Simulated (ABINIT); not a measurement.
# TlBr (Pm-3m) in ABINIT: notebook

Aim: see how the results for TlBr move with the level of theory and the settings. Levels: revPBE, revPBE+D3. Tasks: band structure, equation of state.

Everything below comes from runs of ABINIT 10.8.3 (patched build). Logs are shortened: lines on timing, memory, paths and dates and some standing lists are left out, and cuts for length are marked. The log counts tension as positive stress, the text compression.

### 1 The crystal as given

It takes space group Pm-3m (No. 221, cubic). The conventional cell has a = 3.980 Å, b = 3.980 Å, c = 3.980 Å, α = 90.00°, β = 90.00°, γ = 90.00°. Around Tl (site symmetry m-3m) lie 8 Br at 3.45 Å. Br (site symmetry m-3m) has 8 Tl at 3.45 Å as nearest neighbours.

### 2 Band structure, revPBE, spin-orbit coupling, no magnetisation

The input, run.abi:

```
# Datasets: ground state, then fixed potential
ndtset 2

# Pseudopotentials
pp_dirpath "./"
pseudos "Tl.GGA_PBE-JTH.xml, Br.GGA_PBE-JTH.xml"

# Structure
acell 3*1.0
rprim
     7.5211099760     0.0000000000     0.0000000000
     0.0000000000     7.5211099760     0.0000000000
     0.0000000000     0.0000000000     7.5211099760
ntypat 2
znucl 81 35
natom 2
typat 1 2
xred
     0.0000000000     0.0000000000     0.0000000000
     0.5000000000     0.5000000000     0.5000000000

# Plane-wave basis
ecut 598.650497 eV
pawecutdg 44.0

# Exchange and correlation
ixc 14

# Bands and occupations
occopt 3
tsmear 0.00183747

# Spin
nspinor 2
nspden 1
pawspnorb 1

# SCF cycle
nstep 100

# Output
iomode 3
prtwf 0
prteig 0
prtebands 0
enunit 1
prtden1 1

# Dataset 1
kptopt1 4
ngkpt1 7 7 7
nshiftk1 1
shiftk1 0.0 0.0 0.0
nband1 28
tolvrs1 1.0e-9

# Dataset 2: bands along G-X-M-G-R-X
iscf2 -2
getden2 1
nband2 40
nbdbuf2 8
tolwfr2 1.0e-11
kptopt2 -5
ndivsm2 5
prteig2 1
kptbounds2
     0.0000000000     0.0000000000     0.0000000000
     0.0000000000     0.5000000000     0.0000000000
     0.5000000000     0.5000000000     0.0000000000
     0.0000000000     0.0000000000     0.0000000000
     0.5000000000     0.5000000000     0.5000000000
     0.0000000000     0.5000000000     0.0000000000
```

Potentials or basis: JTH PAW PBE v2.0.

The run is started by

```
$ abinit run.abi > log 2>&1
```

run.abo:

```text
.Version 10.8.3 of ABINIT
 DATASET    1 : space group P4 3 2 (#207); Bravais cP (primitive cubic)
================================================================================
 Values of the parameters that define the memory need for DATASET  1.
     intxc =       0    ionmov =       0      iscf =      17    lmnmax =      18
     lnmax =       6     mgfft =      32  mpssoang =       3    mqgrid =    3001
     natom =       2  nloc_mem =       2    nspden =       1   nspinor =       2
    nsppol =       1      nsym =      24    n1xccc =       1    ntypat =       2
    occopt =       3   xclevel =       2
       mpw =        2110          nfft =       32768          nkpt =          21
 PAW method is used; the additional fine FFT grid is defined by:
   mgfftf=        48    nfftf =    110592
================================================================================
================================================================================

 DATASET    2 : space group P4 3 2 (#207); Bravais cP (primitive cubic)
================================================================================
 Values of the parameters that define the memory need for DATASET  2.
     intxc =       0    ionmov =       0      iscf =      -2    lmnmax =      18
     lnmax =       6     mgfft =      32  mpssoang =       3    mqgrid =    3001
     natom =       2  nloc_mem =       2    nspden =       1   nspinor =       2
    nsppol =       1      nsym =      24    n1xccc =       1    ntypat =       2
    occopt =       3   xclevel =       2
       mpw =        2176          nfft =       32768          nkpt =          34
 PAW method is used; the additional fine FFT grid is defined by:
   mgfftf=        48    nfftf =    110592
================================================================================
================================================================================

--------------------------------------------------------------------------------
------------- Echo of variables that govern the present computation ------------
--------------------------------------------------------------------------------
 -outvars: echo values of preprocessed input variables --------
            acell      1.0000000000E+00  1.0000000000E+00  1.0000000000E+00 Bohr
              amu      2.04383300E+02  7.99040000E+01
             ecut      2.20000000E+01 Hartree
           enunit           1
           getden1          0
           getden2          1
             iscf1         17
             iscf2         -2
              ixc          14
           jdtset        1    2
           kptopt1          4
           kptopt2         -5
         kptrlatt        7    0    0      0    7    0      0    0    7
          kptrlen1     5.26477698E+01
          kptrlen2     3.00000000E+01
            natom           2
            nband1         28
            nband2         40
           nbdbuf1          0
           nbdbuf2          8
           ndtset           2
           ndivsm1          0
           ndivsm2          5
            ngfft          32      32      32
          ngfftdg          48      48      48
             nkpt1         21
             nkpt2         34
          nspinor           2
            nstep         100
             nsym          24
           ntypat           2
           occopt           3
        pawcpxocc           2
        pawecutdg      4.40000000E+01 Hartree
        pawspnorb           1
         pawxcdev           0
        prtebands           0
           prteig1          0
           prteig2          1
            prtwf           0
            rprim      7.5211099760E+00  0.0000000000E+00  0.0000000000E+00
                       0.0000000000E+00  7.5211099760E+00  0.0000000000E+00
                       0.0000000000E+00  0.0000000000E+00  7.5211099760E+00
           shiftk1     0.00000000E+00  0.00000000E+00  0.00000000E+00
           shiftk2     5.00000000E-01  5.00000000E-01  5.00000000E-01
          spgroup         207
           tolvrs1     1.00000000E-09
           tolvrs2     0.00000000E+00
           tolwfr1     0.00000000E+00
           tolwfr2     1.00000000E-11
[... 226 lines left out ...]
meta: {optdriver: 0, ionmov: 0, optcell: 0, iscf: -2, paral_kgb: 0, }
...

 mkfilename : getden/=0, take file _DEN from output of DATASET   1.

 Exchange-correlation functional for the present dataset will be:
  GGA: revPBE functional - ixc=14
  Zhang and Yang, PRL 80, 890 (1998)

 Real(R)+Recip(G) space primitive vectors, cartesian coordinates (Bohr,Bohr^-1):
 R(1)=  7.5211100  0.0000000  0.0000000  G(1)=  0.1329591  0.0000000  0.0000000
 R(2)=  0.0000000  7.5211100  0.0000000  G(2)=  0.0000000  0.1329591  0.0000000
 R(3)=  0.0000000  0.0000000  7.5211100  G(3)=  0.0000000  0.0000000  0.1329591
 Unit cell volume ucvol=  4.2544734E+02 bohr^3
 Angles (23,13,12)=  9.00000000E+01  9.00000000E+01  9.00000000E+01 degrees

 Coarse grid specifications (used for wave-functions):

 getcut: wavevector=  0.0000  0.0000  0.0000  ngfft=  32  32  32
         ecut(hartree)=     22.000   => boxcut(ratio)=   2.01508

 Fine grid specifications (used for densities):

 getcut: wavevector=  0.0000  0.0000  0.0000  ngfft=  48  48  48
         ecut(hartree)=     44.000   => boxcut(ratio)=   2.13731
--------------------------------------------------------------------------------

================================================================================
 Non-SCF case, kpt    1 (  0.00000  0.00000  0.00000), residuals and eigenvalues=
  3.07E-12  6.55E-12  4.46E-12  5.89E-12  4.25E-12  4.36E-12  4.31E-12  5.44E-12
  3.55E-12  4.21E-12  2.38E-12  3.45E-12  2.06E-12  3.72E-12  7.95E-12  9.87E-12
  2.43E-12  4.10E-12  3.27E-12  4.25E-12  4.09E-12  6.81E-12  2.99E-12  6.38E-12
  2.84E-12  6.25E-12  4.93E-12  5.80E-12  4.22E-12  6.56E-12  8.30E-12  7.06E-12
  4.33E-11  1.25E-10  2.19E-10  9.20E-10  4.93E-11  1.45E-09  2.21E-07  4.64E-07
 -4.4702E-01 -4.4702E-01 -3.5939E-01 -3.5939E-01 -3.5939E-01 -3.5939E-01
 -2.8056E-01 -2.8056E-01 -2.8056E-01 -2.8056E-01 -2.7624E-01 -2.7624E-01
 -1.1080E-01 -1.1080E-01 -4.0760E-03 -4.0760E-03  1.5662E-02  1.5662E-02
  1.5662E-02  1.5662E-02  2.7345E-01  2.7345E-01  3.1960E-01  3.1960E-01
  3.1960E-01  3.1960E-01  3.4812E-01  3.4812E-01  3.4812E-01  3.4812E-01
[... 417 lines left out ...]
  5.9408E-01  5.9425E-01  6.0366E-01  6.0999E-01
 Non-SCF case, kpt   34 (  0.00000  0.50000  0.00000), residuals and eigenvalues=
  7.33E-12  7.22E-12  8.02E-12  8.20E-12  2.57E-12  3.52E-12  8.74E-12  9.44E-12
  3.04E-12  6.06E-12  4.02E-12  9.39E-12  7.68E-12  9.55E-12  8.05E-12  8.60E-12
  7.15E-12  6.39E-12  3.69E-12  9.72E-12  8.82E-12  9.60E-12  2.09E-12  9.57E-12
  3.64E-12  8.70E-12  7.26E-12  6.58E-12  6.90E-12  8.12E-12  8.62E-12  6.16E-12
  1.37E-10  2.95E-10  7.08E-09  7.57E-08  9.09E-06  9.20E-05  8.21E-05  3.24E-04
 -4.3846E-01 -4.3846E-01 -3.5952E-01 -3.5952E-01 -3.5870E-01 -3.5870E-01
 -2.8086E-01 -2.8086E-01 -2.7874E-01 -2.7874E-01 -2.7764E-01 -2.7764E-01
 -1.4379E-01 -1.4379E-01  1.9287E-02  1.9287E-02  3.3776E-02  3.3776E-02
  5.8716E-02  5.8716E-02  1.2477E-01  1.2477E-01  2.5289E-01  2.5289E-01
  2.8877E-01  2.8877E-01  3.5545E-01  3.5545E-01  4.4671E-01  4.4671E-01
  5.4757E-01  5.4757E-01  5.5871E-01  5.5871E-01  5.7829E-01  5.7829E-01
  6.0287E-01  6.0300E-01  6.0633E-01  6.0675E-01

--- !ResultsGS
iteration_state: {dtset: 2, }
comment   : Summary of ground state results
lattice_vectors:
- [  7.5211100,   0.0000000,   0.0000000, ]
- [  0.0000000,   7.5211100,   0.0000000, ]
- [  0.0000000,   0.0000000,   7.5211100, ]
lattice_lengths: [   7.52111,    7.52111,    7.52111, ]
lattice_angles: [ 90.000,  90.000,  90.000, ] # degrees, (23, 13, 12)
lattice_volume:   4.2544734E+02
convergence: {deltae:  0.000E+00, res2:  0.000E+00, residm:  9.978E-12, diffor:  0.000E+00, }
etotal    :  -6.48249847E+01
entropy   :   0.00000000E+00
fermie    :   8.90064119E-02
cartesian_stress_tensor: null
pressure_GPa: null
xred      :
- [  0.0000E+00,   0.0000E+00,   0.0000E+00, Tl]
- [  5.0000E-01,   5.0000E-01,   5.0000E-01, Br]
cartesian_forces: null
force_length_stats: {min: null, max: null, mean: null, }
...

 Integrated electronic density in atomic spheres:
 ------------------------------------------------
 Atom  Sphere_radius  Integrated_density
    1        2.41560         10.68515896
    2        2.20919          4.92975148

================================================================================

 ----iterations are completed or convergence reached----

 Mean square residual over all n,k,spin=   58.231E-13; max=  99.782E-13
 reduced coordinates (array xred) for    2 atoms
       0.000000000000      0.000000000000      0.000000000000
       0.500000000000      0.500000000000      0.500000000000

 cartesian coordinates (angstrom) at end:
    1      0.00000000000000     0.00000000000000     0.00000000000000
    2      1.98999999864717     1.98999999864717     1.98999999864717
 length scales=  1.000000000000  1.000000000000  1.000000000000 bohr
              =  0.529177210544  0.529177210544  0.529177210544 angstroms
 Eigenvalues (   eV  ) for nkpt=  34  k points:
 kpt#   1, nband= 40, wtk=  1.00000, kpt=  0.0000  0.0000  0.0000 (reduced coord)
 -12.16393  -12.16393   -9.77939   -9.77939   -9.77939   -9.77939   -7.63451   -7.63451
  -7.63451   -7.63451   -7.51675   -7.51675   -3.01514   -3.01514   -0.11091   -0.11091
   0.42620    0.42620    0.42620    0.42620    7.44105    7.44105    8.69680    8.69680
   8.69680    8.69680    9.47291    9.47291    9.47291    9.47291   12.82320   12.82320
  15.06717   15.06717   15.06717   15.06717   15.15880   15.15880   16.98006   16.98007
 kpt#   2, nband= 40, wtk=  1.00000, kpt=  0.0000  0.1000  0.0000 (reduced coord)
 -12.14295  -12.14295   -9.77972   -9.77972   -9.77725   -9.77725   -7.63468   -7.63468
  -7.62955   -7.62955   -7.52113   -7.52113   -3.10573   -3.10573   -0.05727   -0.05727
   0.46900    0.46900    0.47334    0.47334    7.04769    7.04769    8.46564    8.46564
   8.75850    8.75850    9.30861    9.30861    9.68245    9.68245   13.43672   13.43672
  14.86318   14.86318   14.94914   14.94914   15.11468   15.11468   15.73724   15.73724
 kpt#   3, nband= 40, wtk=  1.00000, kpt=  0.0000  0.2000  0.0000 (reduced coord)
 -12.08687  -12.08687   -9.78061   -9.78061   -9.77200   -9.77200   -7.63560   -7.63560
  -7.61667   -7.61667   -7.53198   -7.53198   -3.33815   -3.33815    0.09281    0.09281
   0.58479    0.58479    0.62869    0.62869    6.05839    6.05839    7.90929    7.90929
   8.88802    8.88802    8.93923    8.93923   10.59491   10.59491   14.38948   14.38948
[... 173 lines left out ...]
   8.15047    8.15047   10.42333   10.42333   12.51439   12.51439   13.14501   13.14501
  13.80810   13.80810   15.88302   15.88305   16.24474   16.24588   16.65684   16.66348
 kpt#  33, nband= 40, wtk=  1.00000, kpt=  0.0714  0.5000  0.0714 (reduced coord)
 -11.92060  -11.92060   -9.78039   -9.78039   -9.75645   -9.75645   -7.63639   -7.63639
  -7.57961   -7.57961   -7.55554   -7.55554   -3.82567   -3.82567    0.35436    0.35436
   0.76220    0.76220    1.40116    1.40116    3.76130    3.76130    6.77836    6.77836
   7.87303    7.87303    9.86869    9.86869   12.63776   12.63776   14.06433   14.06433
  14.38816   14.38816   15.67494   15.67499   16.16568   16.17042   16.42636   16.59875
 kpt#  34, nband= 40, wtk=  1.00000, kpt=  0.0000  0.5000  0.0000 (reduced coord)
 -11.93121  -11.93121   -9.78302   -9.78302   -9.76066   -9.76066   -7.64259   -7.64259
  -7.58488   -7.58488   -7.55497   -7.55497   -3.91269   -3.91269    0.52483    0.52483
   0.91910    0.91910    1.59774    1.59774    3.39522    3.39522    6.88152    6.88152
   7.85785    7.85785    9.67228    9.67228   12.15569   12.15569   14.90027   14.90027
  15.20331   15.20331   15.73612   15.73612   16.40485   16.40833   16.49915   16.51064

== END DATASET(S) ==============================================================
================================================================================

 -outvars: echo values of variables after computation  --------
            acell      1.0000000000E+00  1.0000000000E+00  1.0000000000E+00 Bohr
           etotal1    -6.4824984654E+01
            fcart1    -0.0000000000E+00 -0.0000000000E+00 -0.0000000000E+00
                      -0.0000000000E+00 -0.0000000000E+00 -0.0000000000E+00
            rprim      7.5211099760E+00  0.0000000000E+00  0.0000000000E+00
                       0.0000000000E+00  7.5211099760E+00  0.0000000000E+00
                       0.0000000000E+00  0.0000000000E+00  7.5211099760E+00
           strten1    -8.4862198462E-05 -8.4862198462E-05 -8.4862198462E-05
                       0.0000000000E+00  0.0000000000E+00  0.0000000000E+00
           xangst      0.0000000000E+00  0.0000000000E+00  0.0000000000E+00
                       1.9899999986E+00  1.9899999986E+00  1.9899999986E+00
             xred      0.0000000000E+00  0.0000000000E+00  0.0000000000E+00
                       5.0000000000E-01  5.0000000000E-01  5.0000000000E-01
 Calculation completed.
```

It took 3.9 min on 1 thread of Intel Xeon at 2.70GHz, shared host; peak memory 0.18 GiB.

Results:

```yaml
Free_energy: -1763.9777 eV
Pressure: 2.5 GPa
Band_gap_along_the_path: 1.43 eV, indirect (least direct gap 1.80 eV)
Valence_electrons_inside_the_program's_atomic_spheres: Tl 10.69; Br 4.93
```

Levels at the corners of the path, in eV from the valence-band top:
| point | band 17 | band 18 | band 19 | band 20 | band 21 | band 22 | band 23 | band 24 |
| --- | --- | --- | --- | --- | --- | --- | --- | --- |
| Γ | -1.17 | -1.17 | -1.17 | -1.17 | 5.84 | 5.84 | 7.10 | 7.10 |
| X | -0.68 | -0.68 | 0.00 | 0.00 | 1.80 | 1.80 | 5.28 | 5.28 |
| M | -2.91 | -2.91 | -0.76 | -0.76 | 4.35 | 4.35 | 5.19 | 5.19 |
| Γ | -1.17 | -1.17 | -1.17 | -1.17 | 5.84 | 5.84 | 7.10 | 7.10 |
| R | -1.83 | -1.83 | -1.83 | -1.83 | 1.43 | 1.43 | 2.53 | 2.53 |
| X | -0.68 | -0.68 | 0.00 | 0.00 | 1.80 | 1.80 | 5.28 | 5.28 |

Caveat: the PAW data sets were made with another functional, which shifts forces and pressure a little.

### 3 Equation of state, revPBE+D3

The input, run.abi:

```
# Datasets: one volume each
ndtset 7
getwfk -1
scalecart1 3*0.9795861087
scalecart2 3*0.9864848297
scalecart3 3*0.9932883884
scalecart4 3*1.0000000000
scalecart5 3*1.0066227096
scalecart6 3*1.0131594038
scalecart7 3*1.0196128224

# Pseudopotentials
pp_dirpath "./"
pseudos "Tl.GGA_PBE-JTH.xml, Br.GGA_PBE-JTH.xml"

# Structure
acell 3*1.0 Angstrom
rprim
     3.9800000000     0.0000000000     0.0000000000
     0.0000000000     3.9800000000     0.0000000000
     0.0000000000     0.0000000000     3.9800000000
ntypat 2
znucl 81 35
natom 2
typat 1 2
xred
     0.0000000000     0.0000000000     0.0000000000
     0.5000000000     0.5000000000     0.5000000000

# Plane-wave basis
ecut 22.0
pawecutdg 44.0

# k points
kptopt 1
ngkpt 7 7 7
nshiftk 1
shiftk 0.0 0.0 0.0

# Exchange and correlation
ixc 14
vdw_xc 6

# Bands and occupations
nband 14
occopt 3
tsmear 0.05 eV

# SCF cycle
nstep 100
tolvrs 1.0e-9

# Output
iomode 3
prtwf 1
prtden 0
prteig 0
prtebands 0
enunit 2
```

Potentials or basis: JTH PAW PBE v2.0.

The run is started by

```
$ abinit run.abi > log 2>&1
```

Wall time 1.8 min (1 thread of Intel Xeon at 2.70GHz, shared host); peak memory 0.16 GiB.

It converged, with:

| Item | Value |
| --- | --- |
| Equilibrium volume | outside the volumes run |

Energy against volume, from the lowest point:
```tsv
volume (Å³/atom)	energy (meV/atom)
29.631	93.80
30.262	77.08
30.892	62.81
31.522	50.52
32.153	38.81
32.783	23.48
33.414	0.00
```

Caveat: the PAW data sets were made with another functional, which shifts forces and pressure a little. The run has no spin-orbit coupling, so splittings on Tl are missing.
